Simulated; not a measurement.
**How much do the gradients of K3B6BrO10 depend on the method?**

Cell: a Materials Project structure (computed, not necessarily an observed phase).

```cif
data_K3B6BrO10
_symmetry_space_group_name_H-M 'R3m:H'
_symmetry_Int_Tables_number 160
_cell_length_a 10.2159
_cell_length_b 10.2159
_cell_length_c 9.0591
_cell_angle_alpha 90.000
_cell_angle_beta 90.000
_cell_angle_gamma 120.000
loop_
_atom_site_label
_atom_site_type_symbol
_atom_site_symmetry_multiplicity
_atom_site_Wyckoff_symbol
_atom_site_fract_x
_atom_site_fract_y
_atom_site_fract_z
K K 9 b 0.1527 0.8473 0.7773
B4 B 9 b 0.9125 0.0875 0.4463
B7 B 9 b 0.7019 0.8510 0.3293
Br Br 3 a 0.0000 0.0000 0.9946
O11 O 9 b 0.8870 0.7740 0.5998
O12 O 3 a 0.0000 0.0000 0.4432
O15 O 18 c 0.9991 0.2320 0.3671
```

One atom of each set is listed; the run and its k-mesh use a cell of 20 atoms with edges of 6.63, 6.63, 6.63 Å.

First run. Level of theory: DFT, PBE, plane waves and PAW, scalar-relativistic, 420 eV cutoff, Γ-centred 4×4×4 k-points, Fermi–Dirac smearing 0.02 eV.

```json
{"site": "K", "V_zz (10²¹ V/m²)": "1.26", "η": "0.34"}
{"site": "B4", "V_zz (10²¹ V/m²)": "0.65", "η": "0.26"}
{"site": "B7", "V_zz (10²¹ V/m²)": "2.41", "η": "0.06"}
{"site": "Br", "V_zz (10²¹ V/m²)": "-2.77", "η": "0.00"}
{"site": "O11", "V_zz (10²¹ V/m²)": "10.86", "η": "0.81"}
{"site": "O12", "V_zz (10²¹ V/m²)": "-13.87", "η": "0.00"}
{"site": "O15", "V_zz (10²¹ V/m²)": "8.55", "η": "0.03"}
```

Second run. The same atoms and settings, except that the gradients are read without the response of the frozen cores to their surroundings (frozen_core: stored), which the first run includes.

Q: What does the second run give?

A: 

```json
{"site": "K", "V_zz": "1.23", "η": "0.32", "change of V_zz": "-0.03"}
{"site": "B4", "V_zz": "0.68", "η": "0.26", "change of V_zz": "+0.03"}
{"site": "B7", "V_zz": "2.47", "η": "0.07", "change of V_zz": "+0.06"}
{"site": "Br", "V_zz": "-2.63", "η": "0.00", "change of V_zz": "+0.14"}
{"site": "O11", "V_zz": "11.18", "η": "0.81", "change of V_zz": "+0.32"}
{"site": "O12", "V_zz": "-14.22", "η": "0.00", "change of V_zz": "-0.35"}
{"site": "O15", "V_zz": "8.81", "η": "0.03", "change of V_zz": "+0.26"}
```

The largest change of V_zz is on O12, from -13.87 to -14.22. In per cent, |V_zz| changes by -2 on K, +2 to +4 on B, -5 on Br, +3 on O (all sites that start above 0.5).

Timing: of two timed runs behind this (inputs of 20 atoms), the shorter needed 40 s of wall time and the longer 45 s, on one thread of Arm Neoverse V1. Launch command: `dft run input.yaml --threads 1 --pin off --max-ram 2560MiB --backend cpu --events-out ev --progress --plain --runs-dir out`. The hosts were shared, so the times are rough. The program was a development build.
